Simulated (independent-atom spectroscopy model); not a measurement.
## Data sheet for TaSiRh from an independent-atom model

Density 11.903 g/cm³ (from a cell in the Crystallography Open Database); formula mass 312 g/mol; mass fractions Ta 58.0 %, Si 9.0 %, Rh 33.0 %.

**Photon attenuation.** Mixture-rule values, computed from tabulated elemental coefficients (Elam et al. 2002): photoabsorption, coherent and incoherent scattering.

```csv
hν (keV),μ/ρ (cm²/g),half-value layer (mm),photo (%),coherent (%),incoherent (%)
5,548.5,0.00106,98.9,1.1,0.0
5.08,526.7,0.00111,98.9,1.1,0.0
8.048,161.5,0.00361,97.4,2.6,0.0
40,11.10,0.0524,93.7,5.3,1.0
50,6.143,0.0948,91.4,6.8,1.8
59.54,3.875,0.150,89.0,8.1,2.9
72.3,6.757,0.0862,94.9,3.4,1.7
100,2.944,0.198,91.7,4.5,3.8
300,0.2414,2.41,56.3,7.5,36.1
743,0.07941,7.33,18.6,4.0,77.4
```

**Photoelectron survey.** Simulated without chemical shifts from Dirac-Slater cross sections, dipole angular factors and TPP-2M paths; analyser transmission is flat. The TPP-2M gap parameter is set to 0, which shortens the paths if the solid is an insulator. Listed are full shells bound by more than 14 eV, with kinetic energy above 150 eV and area above 1 % of the strongest (a doublet is listed only if both partners pass the cuts on binding and kinetic energy, and then whole if its stronger partner passes 1 %); Auger lines and the 2s levels of N, O and F are left out, and shallow levels are bands in real solids.

Conditions: photon energy 1253.6 eV, 45° between source and analyser.

Peaks as binding energy (eV) (assignment, relative intensity): 21.6 (Ta 4f7/2, 75.5), 23.5 (Ta 4f5/2, 59.2), 32.7 (Ta 5p3/2, 8.4), 42.2 (Ta 5p1/2, 3.7), 47.3 (Rh 4p3/2, 13.2), 50.5 (Rh 4p1/2, 6.7), 69.7 (Ta 5s, 3.7), 81.4 (Rh 4s, 5.8), 99.2 (Si 2p3/2, 8.1), 99.8 (Si 2p1/2, 4.1), 149.7 (Si 2s, 10.3), 226.4 (Ta 4d5/2, 98.9), 237.9 (Ta 4d3/2, 67.9), 307.2 (Rh 3d5/2, 100.0), 311.9 (Rh 3d3/2, 68.5), 400.9 (Ta 4p3/2, 43.2), 463.4 (Ta 4p1/2, 15.9), 496.5 (Rh 3p3/2, 59.0), 521.3 (Rh 3p1/2, 28.6), 563.4 (Ta 4s, 12.2), 628.1 (Rh 3s, 17.7).

**Core-loss edges.** Simulated for a thin specimen: atoms × partial cross section (first Born approximation, Dirac-Hartree-Slater continuum), single scattering, no white lines or giant resonances. Listed are K, p, d and f edges from 35 to 3200 eV; where a pair is split by more than 0.35 of the window only the lower edge is given, and overlap of windows is ignored.

Conditions: 200 keV beam, collection semi-angle 50 mrad, window 50 eV.

```
edge (eV)  assignment  relative intensity  cross section (b)
       47     Rh N2,3               100.0              73800
       99     Si L2,3                84.6              62500
      226     Ta N4,5                 6.2               4600
      307     Rh M4,5                 9.1               6730
      401       Ta N3                 1.3                995
      496       Rh M3                 1.5               1080
     1735       Ta M5                0.28                209
     1839        Si K                0.10               74.9
     2194       Ta M3               0.085               62.6
     3004       Rh L3               0.062               45.8
```

**Electron-excited X-ray lines.** Simulated for a thin foil from relativistic binary-encounter-Bethe cross sections with tabulated yields, Coster-Kronig feeding and branching; no absorption or detector response. Only a fixed set of main lines is modelled (Kα, Kβ; from Sc Lℓ, Lη, Lα, Lβ1-4,6,15, Lγ1-3; from Gd Mα and Mβ, which are rough), and Siegbahn partners within 80 eV are merged at their weighted mean. Lines under 0.5 % are left out.

Conditions: 200 keV beam, spectrum up to 20 keV.

| energy (keV) | assignment | relative intensity |
| --- | --- | --- |
| 1.709 | Ta Mα1,2 | 100.0 |
| 1.740 | Si Kα1,2 | 49.1 |
| 1.766 | Ta Mβ | 31.3 |
| 1.836 | Si Kβ1,3 | 1.4 |
| 2.377 | Rh Lℓ | 2.3 |
| 2.519 | Rh Lη | 0.67 |
| 2.696 | Rh Lα1,2 | 60.8 |
| 2.834 | Rh Lβ1 | 22.1 |
| 2.906 | Rh Lβ3,4 | 5.1 |
| 3.001 | Rh Lβ2,15 | 4.1 |
| 3.144 | Rh Lγ1 | 1.5 |
| 3.364 | Rh Lγ2,3 | 0.88 |
| 7.173 | Ta Lℓ | 2.5 |
| 8.140 | Ta Lα1,2 | 55.1 |
| 8.428 | Ta Lη | 0.62 |
| 9.213 | Ta Lβ4 | 4.4 |
| 9.316 | Ta Lβ6 | 0.61 |
| 9.343 | Ta Lβ1 | 23.2 |
| 9.488 | Ta Lβ3 | 5.5 |
| 9.651 | Ta Lβ2,15 | 9.7 |
| 10.895 | Ta Lγ1 | 4.3 |
| 11.251 | Ta Lγ2,3 | 2.5 |
